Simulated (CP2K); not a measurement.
TiRh: atomic charges with PBE

TiRh:

```xyz
2
Lattice="3.1152 0.0000 0.0000 0.0000 3.1152 0.0000 0.0000 0.0000 3.1152" Properties=species:S:1:pos:R:3 pbc="T T T"
Rh    0.0000    0.0000    0.0000
Ti    1.5576    1.5576    1.5576
```

The cell comes from a database or a generator and needn't be the stable form of this composition.

```json
{"Program": "CP2K 2026.2", "Task": "atomic charges", "Functional": "PBE", "Potentials or basis": "POTENTIAL_UZH Rh GTH-PBE-q17, Ti GTH-PBE-q12; ccGRB-D basis", "Density cutoff": "6803 eV", "k mesh": "9 × 9 × 9", "Occupations": "fermi-dirac, width 0.05 eV", "Spin": "no spin polarisation", "SCF solver": "diagonalisation with k points", "Quickstep method": "GPW", "EPS_DEFAULT": "1.0E-9", "EPS_SCF": "1.0E-6", "MAX_SCF": "100", "SCF_GUESS": "ATOMIC", "k points reduced by the point group": "yes", "Mesh centred on Gamma": "yes", "CHOLESKY": "OFF", "EPS_EIGVAL": "1.0E-7", "MIXING METHOD": "BROYDEN_MIXING", "MIXING ALPHA": "0.4", "NBUFFER": "8", "NGRIDS": "5", "Basis sets": "Rh ccGRB-D-q17, Ti ccGRB-D-q12", "Potentials": "Rh GTH-PBE-q17 of POTENTIAL_UZH, Ti GTH-PBE-q12 of POTENTIAL_UZH", "ADDED_MOS": "[16]", "Hirshfeld SHAPE_FUNCTION": "DENSITY", "VORONOI_RADII": "COVALENT", "REL_CUTOFF (Ry)": "60 Ry", "MIXING BETA (1/bohr)": "1.5 1/bohr", "CUTOFF of the grids": "500 Ry"}
```

```yaml
Pressure: -0.4 GPa
Band_gap_on_the_k_mesh: none (metal or under the smearing width)
Mulliken_charges: Rh -0.57; Ti +0.57 e
Hirshfeld_charges: Rh +0.03; Ti -0.03 e
Voronoi_charges: Rh -0.16; Ti +0.16 e
```

Levels at points of the mesh, in eV from the Fermi level:
| k point | band 12 | band 13 | band 14 | band 15 | band 16 | band 17 |
| --- | --- | --- | --- | --- | --- | --- |
| (0.00, 0.00, 0.00) | -2.39 | -2.39 | -2.39 | 0.71 | 0.71 | 2.29 |

Wall time 38 s on 1 thread of Arm Neoverse V1, with other jobs on the host, peak memory 0.27 GiB.

Caveat: Mulliken charges move with the basis; the basis of atomic orbitals isn't converged, which shifts pressures, moduli and gaps.
